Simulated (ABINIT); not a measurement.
Crystal: NbRu.

```xyz
2
Lattice="2.3289 -1.6371 0.0000 2.3289 1.6371 0.0000 -0.0145 0.0000 4.2371" Properties=species:S:1:pos:R:3 pbc="T T T"
Ru    2.3217    0.0000    2.1185
Nb    0.0000    0.0000    0.0000
```

The cell comes from a database or a generator and needn't be the stable form of this composition.

```yaml
Program: ABINIT 10.8.3 (patched build)
Task: single point
Functional: PBE
Potentials_or_basis: JTH PAW PBE v2.0
Cutoff: 435 eV
k_mesh: 10 × 10 × 6
Occupations: fermi-dirac, width 0.05 eV
Spin: no spin polarisation
```

On this cell: pressure -2.9 GPa; largest force under 0.003 eV/Å; band gap on the k mesh none (metal or under the smearing width).

The same run follows on a disturbed copy (atoms moved at random, drawn with an rms of 0.05 Å):

```
Ru Nb
1.0
     2.32893   -1.63712    0.00000
     2.32893    1.63712    0.00000
    -0.01449    0.00000    4.23709
Ru Nb
1 1
Direct
  0.50748 0.51114 0.50781
  0.00556 0.99385 0.01102
```

What changes?

The energy (extrapolated to zero smearing) moves by +2.2 meV/atom; pressure -2.9 GPa; largest force 0.194 eV/Å; band gap on the k mesh none (metal or under the smearing width).

Forces in eV/Å, atoms in the order of the input:
```
Ru  -0.124 -0.090  0.120
Nb   0.124  0.090 -0.120
```

Stress tensor (GPa, compression positive):
```
-3.53 -0.02  0.16
-0.02 -2.53 -0.02
 0.16 -0.02 -2.78
```

Timing: of two timed runs behind this (PBE single point; inputs of 2 atoms), the shorter took 1.8 min of wall time and the longer 3.1 min, on one thread of Arm Neoverse N1. Launch command: `abinit run.abi > log 2>&1`. The hosts were shared, so the times are rough.
